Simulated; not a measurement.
Method: DFT, PBE, PAW with the program's default frozen-core files, scalar-relativistic.

Each compound is held at the geometry listed; prototypes and MP cells needn't be known phases (conventional cell, sites, settings):

CsI: Fm-3m, a = 7.85 Å, b = 7.85 Å, c = 7.85 Å, α = 90.00°, β = 90.00°, γ = 90.00°; Cs 4a (0.000 0.000 0.000), I 4b (0.500 0.000 0.000); rocksalt type, relaxed by us; 9×9×9 k mesh, smearing 0.05 eV, no spin
CsBr: Fm-3m, a = 7.38 Å, b = 7.38 Å, c = 7.38 Å, α = 90.00°, β = 90.00°, γ = 90.00°; Cs 4a (0.000 0.000 0.000), Br 4b (0.500 0.000 0.000); rocksalt type, relaxed by us; 10×10×10 k mesh, smearing 0.03 eV, no spin
CsH: Fm-3m, a = 6.38 Å, b = 6.38 Å, c = 6.38 Å, α = 90.00°, β = 90.00°, γ = 90.00°; Cs 4a (0.000 0.000 0.000), H 4b (0.500 0.000 0.000); COD 9008622, reported; 8×8×8 k mesh, smearing 0.03 eV, no spin
CsCl: Fm-3m, a = 7.07 Å, b = 7.07 Å, c = 7.07 Å, α = 90.00°, β = 90.00°, γ = 90.00°; Cs 4a (0.000 0.000 0.000), Cl 4b (0.500 0.000 0.000); rocksalt type, relaxed by us; 12×12×12 k mesh, smearing 0.05 eV, no spin

Semilocal functionals give too small gaps and can close them; gaps under 0.4 eV may also close off the mesh.

No spin–orbit coupling, which matters for the heavy atoms here.

The table gives the Bader charge on Cs.

```csv
compound,charge,gap
CsI (Fm-3m),+0.81 e,3.87 eV
CsBr (Fm-3m),+0.83 e,4.28 eV
CsH (Fm-3m),?,2.33 eV
CsCl (Fm-3m),+0.85 e,4.84 eV
```

Give the missing entry: row "CsH (Fm-3m)", column "charge".

+0.74 e.

Run times: 4 timed runs behind this (inputs of 2 atoms) took 11 to 27 s of wall time each, on one thread of Arm Neoverse V1 or Arm Neoverse V2 (where recorded). Launch command of the longest: `dft run input.yaml --threads 1 --pin off --max-ram 2048MiB --backend cpu --events-out ev --progress --plain --runs-dir out`. Some hosts were shared with other jobs. The program was a development build.
